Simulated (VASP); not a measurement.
## LaSbTe under changes of volume

One of the cells (32.200 Å³/atom); the others are scaled copies at fixed shape and fractional positions:

```
La Te Sb
1.0
     4.43907    0.00000    0.00000
     0.00000    4.43907    0.00000
     0.00000    0.00000    9.80448
La Te Sb
2 2 2
Direct
  0.50000 0.00000 0.27768
  0.00000 0.50000 0.72232
  0.50000 0.00000 0.62747
  0.00000 0.50000 0.37253
  0.50000 0.50000 0.00000
  0.00000 0.00000 0.00000
```

The cell is a database's computed one.

```yaml
Program: VASP 6.6.1
Functional: PBE
Potentials_or_basis: VASP PAW PBE potentials, release 64 (La, Te, Sb)
Cutoff: 520 eV
k_mesh: 6 × 6 × 3
Occupations: fermi-dirac, width 0.05 eV
Spin: no spin polarisation
```

```tsv
volume (Å³/atom)	energy over the lowest point (meV/atom)	pressure (GPa)	largest force (eV/Å)
29.675	19.36	3.9	0.091
30.306	6.94	2.4	0.071
30.937	0.00	1.1	0.051
32.200	0.37	-1.1	0.016
32.832	?	?	?
33.463	16.68	-2.9	0.038
```

Problem. What does the run at 32.832 Å³/atom give?

Solution. Energy over the lowest point 6.74 meV/atom; pressure -2.1 GPa; largest force 0.022 eV/Å.

Worked out: A Birch-Murnaghan fit of order 3 (a polynomial in V^(-2/3)) to the other rows has its minimum at 31.53 Å³/atom with B0 = V·E''(V) = 56 GPa and B' = 4.4 at fixed shape and positions, which overstates the stiffness. It gives 6.75 meV/atom at 32.832 Å³/atom, against the run's 6.74, and -dE/dV = -2.1 GPa, against -2.1.

Energies are extrapolated to zero smearing.

Time and hardware: 6 timed runs behind this (PBE equation of state; inputs of 6 atoms) took 2.2 to 5.8 min of wall time each (median 3.8 min), on one MPI rank of Intel Xeon Platinum 8259CL (Skylake/Cascade Lake). Launch command: `mpirun -np 1 vasp_std > vasp.out`. The hosts were shared with other jobs, which can slow a run.
